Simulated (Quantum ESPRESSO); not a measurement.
Sn2Ir under changes of volume

One of the cells (21.217 Å³/atom); the others are scaled copies at fixed shape and fractional positions:

```
Ir Sn
1.0
     0.00000    3.16900    3.16900
     3.16900    0.00000    3.16900
     3.16900    3.16900    0.00000
Ir Sn
1 2
Direct
  0.00000 0.00000 0.00000
  0.75000 0.75000 0.75000
  0.25000 0.25000 0.25000
```

* Program: Quantum ESPRESSO 7.5
* Functional: r2SCAN
* Potentials or basis: SG15 PBE 1.2
* Cutoff: 952 eV
* Density cutoff: 3810 eV
* k mesh: 4 × 4 × 4
* Occupations: fermi-dirac, width 0.05 eV
* Spin: no spin polarisation

| volume (Å³/atom) | energy over the lowest point (meV/atom) | pressure (GPa) |
| --- | --- | --- |
| 19.944 | ? | ? |
| 20.368 | 12.16 | 5.5 |
| 20.792 | 2.55 | 2.6 |
| 21.217 | 0.00 | 0.3 |
| 21.641 | 2.34 | -1.4 |
| 22.065 | 8.09 | -3.0 |
| 22.490 | 17.03 | -4.4 |

Question: What does the run at 19.944 Å³/atom give?

Answer: Energy over the lowest point 30.85 meV/atom; pressure 9.1 GPa.

Worked out: A Birch-Murnaghan fit of order 3 (a polynomial in V^(-2/3)) to the other rows has its minimum at 21.22 Å³/atom with B0 = V·E''(V) = 96 GPa (rough, since the energies scatter). It gives 30.03 meV/atom at 19.944 Å³/atom, against the run's 30.85, and -dE/dV = 8.6 GPa, against 9.1.

Energies are extrapolated to zero smearing.

Caveats: all runs use coarse meshes; the potentials were made for another functional, which shifts forces and pressure.

Time and hardware: 7 timed runs behind this (r2SCAN single point; inputs of 3 atoms) took 2 to 2.5 min of wall time each (median 2.2 min), on 2 MPI ranks of Arm Neoverse V2. Launch command: `OMP_NUM_THREADS=1 mpirun -n 2 pw.x -nk 2 -in pw.in > pw.out`. The hosts were shared, so the times are rough.
